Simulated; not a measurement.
This input for LiH was spoiled on purpose:

```yaml
crystal:
  lattice:
    - [0.0, 2.0042430359, 2.0042430359]
    - [2.0042430359, 0.0, 2.0042430359]
    - [2.0042430359, 2.0042430359, 0.0]
  atoms:
    - { symbol: Li, position: [0.0, 0.0, 0.0] }
    - { symbol: H, position: [0.5, 0.5, 0.5] }
basis:
  ecutwfc: 420
  ecutrho_ratio: 4
kpoints:
  mp_grid: { grid: [1, 1, 1] }
hamiltonian:
  xc: pbe
scf:
  occupations: { method: gaussian, width: 0.05 }
  max_iter: 75
output:
  forces: true
  stress: true
```

Launched as:
```sh
dft run input.yaml --threads 4 --pin off --max-ram 7168MiB --backend cpu --events-out ev --progress --plain --runs-dir out
```

What the program printed:

```
SCF iter   1: F=—  HF=-227.689028 eV  |F-HF|=—  |Δ(HF+E_count)|=         —  Δρ=5.17e-2  dr2=3.53e-1  ethr=1.77e-3  ⟨swp⟩=4.0  Hψ=46  notcnv=0
SCF iter   2: F=—  HF=-227.594814 eV  |F-HF|=—  |Δ(HF+E_count)|=   9.42e-2  Δρ=1.95e-2  dr2=5.13e-2  ethr=1.77e-3  ⟨swp⟩=2.0  Hψ=18  notcnv=0
SCF iter   3: F=—  HF=-227.580988 eV  |F-HF|=—  |Δ(HF+E_count)|=   1.38e-2  Δρ=8.46e-4  dr2=5.89e-5  ethr=1.28e-3  ⟨swp⟩=2.0  Hψ=10  notcnv=0
SCF iter   4: F=—  HF=-227.581048 eV  |F-HF|=—  |Δ(HF+E_count)|=   6.08e-5  Δρ=1.03e-4  dr2=1.54e-6  ethr=1.47e-6  ⟨swp⟩=2.0  Hψ=8  notcnv=0
SCF iter   5: F=-227.581049 eV  HF=-227.581049 eV  |F-HF|=4.80e-10  |Δ(HF+E_count)|=   4.36e-7  Δρ=5.09e-6  dr2=1.74e-9  ethr=3.86e-8  ⟨swp⟩=2.0  Hψ=7  notcnv=0
SCF iter   6: F=-227.581049 eV  HF=-227.581049 eV  |F-HF|=3.96e-11  |Δ(HF+E_count)|=  1.32e-10  Δρ=8.79e-7  dr2=4.23e-11  ethr=4.36e-11  ⟨swp⟩=1.0  Hψ=17  notcnv=0
```

```
SCF 1 converged in 6 iterations: F = -227.581049 eV  dr2 = 4.23e-11
SCF converged after 6 iterations
Free energy (F): -227.581049 eV
E sigma→0 (E₀):  -227.581049 eV
Fermi energy:    5.330004 eV
--- Forces (eV/Å), atoms counted from 1 ---
  atom   1  Li     0.00000000     0.00000000     0.00000000
  atom   2  H      0.00000000     0.00000000     0.00000000
--- Stress (GPa, compression-positive) ---
      -34.620475       0.000000       0.000000
        0.000000     -34.620475       0.000000
        0.000000       0.000000     -34.620475
  P = ⅓ Tr σ = -34.6205 GPa (-346.205 kbar)
```

Q: What is wrong with it?

A: One k-point for a small cell. Against the sound input: kpoints.mp_grid.grid: [14, 14, 14] → [1, 1, 1] (the cap on iterations is only a precaution).

The run converged all the same; its pressure of -35 GPa shows the fault against the sound run's. Its energy lies -3095 meV/atom from the sound one. It ran for 0.15 s on 4 threads of Intel(R) Xeon(R) 6975P-C (Granite Rapids), with other jobs on the host, peak memory 0.24 GiB. The run before the change (PBE, 420 eV, 14×14×14 mesh) gave:

| run | P (GPa) | gap on the mesh (eV) | cell moment (μB) | largest force component (eV/Å) |
| --- | --- | --- | --- | --- |
| sound | 0.0 | 2.99 | – | 0.000 |
| spoiled | -34.6 | 21.15 | – | 0.000 |

The chain of runs began from a cell as deposited in COD, expanded in volume.

Of that run: Semilocal functionals underestimate band gaps, commonly by a third or more.
